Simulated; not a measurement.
**YbP: relaxation of cell and atoms with PBE+D4**

Crystal: YbP.

```xyz
2
Lattice="0.0000 2.7757 2.7757 2.7757 0.0000 2.7757 2.7757 2.7757 0.0000" Properties=species:S:1:pos:R:3 pbc="T T T"
Yb    2.7757    2.7757    2.7757
P     0.0000    0.0000    0.0000
```

```
Program             : unnamed code
Task                : relaxation of cell and atoms
Functional          : PBE
Dispersion          : D4
Potentials or basis : built-in PAW
Cutoff              : 420 eV (not typed: the program's choice for these potentials)
k mesh              : 8 × 8 × 8
Occupations         : fermi-dirac, width 0.05 eV
Spin                : collinear spin, ferromagnetic start
Starting moments    : [1.0, 0.0] μB
```

The relaxed volume is 21.30 Å³/atom and the relaxed cell is a = 3.920 Å, b = 3.920 Å, c = 3.920 Å, α = 60.00°, β = 60.00°, γ = 60.00°. The space group after relaxing (to 0.05 Å) is Fm-3m (No. 225). The energy gained by relaxing is 0.1 meV/atom. The ionic steps are 4 and the pressure after relaxing is 0.0 GPa. The band gap on the k mesh is none (metal or under the smearing width), the net moment is 0.00 μB per cell and the absolute moment is 0.00 μB per cell.

The path:
```
step  energy change (eV)  largest force (eV/Å)  volume (Å³)
   1              0.0000                0.0000        42.77
   2             -0.0001                0.0000        42.48
   3             -0.0002                0.0000        42.59
   4             -0.0002                0.0000        42.59
```

Final structure:
```xyz
2
Lattice="0.0000 2.7719 2.7719 2.7719 0.0000 2.7719 2.7719 2.7719 0.0000" Properties=species:S:1:pos:R:3 pbc="T T T"
Yb    2.7719    2.7719    2.7719
P     0.0000    0.0000    0.0000
```

Levels at points of the mesh, in eV from the Fermi level:
Spin up:
| k point | band 11 | band 12 | band 13 | band 14 | band 15 | band 16 | band 17 | band 18 | band 19 |
| --- | --- | --- | --- | --- | --- | --- | --- | --- | --- |
| (0.00, 0.00, 0.00) | -0.32 | -0.32 | 1.49 | 1.49 | 1.49 | 2.85 | 2.85 | 2.85 | 3.78 |
| (0.00, 0.00, -0.50) | -0.41 | -0.38 | -0.38 | -0.32 | -0.29 | 4.98 | 6.25 | 6.31 | 6.31 |
| (0.00, -0.50, -0.50) | -0.38 | -0.38 | -0.29 | 0.45 | 0.45 | 0.55 | 4.61 | 5.16 | 7.44 |
Spin down:
| k point | band 12 | band 13 | band 14 | band 15 | band 16 | band 17 | band 18 | band 19 |
| --- | --- | --- | --- | --- | --- | --- | --- | --- |
| (0.00, 0.00, 0.00) | -0.32 | 1.49 | 1.49 | 1.49 | 2.85 | 2.85 | 2.85 | 3.78 |
| (0.00, 0.00, -0.50) | -0.38 | -0.38 | -0.32 | -0.29 | 4.98 | 6.25 | 6.31 | 6.31 |
| (0.00, -0.50, -0.50) | -0.38 | -0.29 | 0.45 | 0.45 | 0.55 | 4.61 | 5.16 | 7.44 |

Run time: 12 s on 2 threads of Arm Neoverse V1, on a shared host, peak memory 0.35 GiB.

Caveat: the plane-wave basis is chosen anew once the cell has moved, so the energies of steps on either side of that aren't comparable; spin-orbit coupling is left out, which moves the levels of the heavy elements; without U or exact exchange the f levels are misplaced, which can close gaps and shift moments and volumes; pairwise dispersion overbinds metals, which lowers pressure and volume; the starting moments weren't kept. The state reached can hang on the start; a lower one may exist.
